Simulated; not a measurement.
A crystal relaxed with r2SCAN in a plane-wave code has space group I-42m (No. 121) and a = 6.519 Å, c = 7.883 Å.

```csv
atom,site,x,y,z
Li,4d,0.0000,0.5000,0.2500
Xx,2b,0.0000,0.0000,0.5000
Pb,2a,0.0000,0.0000,0.0000
S,8i,0.1971,0.8029,0.6610
```

With r2SCAN the valence top lies at N and the conduction bottom at k = (-0.010, 0.448, 0.281), 2.63 eV higher; the smallest vertical gap, at S₀–Γ (0.10 of the way from S₀), is 2.76 eV. A second conduction valley, at S₀–Γ (0.10 of the way from S₀), lies only 36 meV higher, so their order isn't settled. HSE06 gives an indirect gap of 3.06 eV, from N to S₀–Γ (0.10 of the way from S₀); the least direct gap is 3.14 eV at S₀–Γ (0.10 of the way from S₀). A second conduction valley, at k = (-0.010, 0.448, 0.281), lies only 23 meV higher, so their order isn't settled. The PBE0 gap is indirect, 3.71 eV (N to S₀–Γ (0.10 of the way from S₀)), below the direct gap of 3.77 eV at S₀–Γ (0.10 of the way from S₀). Meshes: r2SCAN 6×6×6, HSE06 4×4×4, PBE0 4×4×4. r2SCAN's ε∞ is 6.7 along all three axes, to this precision.

Task: Which element is Xx?
A. Ge
B. Si
C. Sn
D. C

Result: A. Xx is Ge: Li2PbGeS4 (I-42m) from a database of computed structures. Around Li lie 4 S at 2.46 Å; around Ge lie 4 S at 2.22 Å; around Pb lie 8 S at 3.07–3.23 Å; around S lie 1 Ge at 2.22 Å and 2 Li at 2.46 Å and 2 Pb at 3.07–3.23 Å.

Spin-unpolarised throughout; all numbers are computed.

Spin-orbit coupling is left out; in compounds of Pb, Bi, Tl or Hg it can lower a gap by up to about 1 eV, split its edges or invert the bands.

Where an edge lies off the special points, it is a point of the mesh or the k point where a search put PBE's edge or least direct gap, reused for the other functionals, whose own edges may lie a little apart.

Coordinates of k points refer to the reciprocal vectors of the primitive cell of the runs.

The meshes of the hybrids are coarse, so their gaps aren't converged to the digits shown.

Timing: 7 timed runs behind this (inputs of 8 atoms) needed 5 to 93 s of wall time each (median 21 s), on 4 threads of Intel Xeon 6975P-C (Granite Rapids). Among them: PBE band structure, 5 s; r2SCAN single point, 6.3 s; PBE relaxation, 10 s; r2SCAN relaxation, 21 s; HSE06 single point, 92 s; PBE0 single point, 93 s. Launch command: `dft run input.yaml --threads 4 --pin off --max-ram 5529MiB --backend cpu --events-out ev --progress --plain --runs-dir out`. This isn't a like-for-like benchmark. The hosts were shared, so the times are rough. The program was a development build.
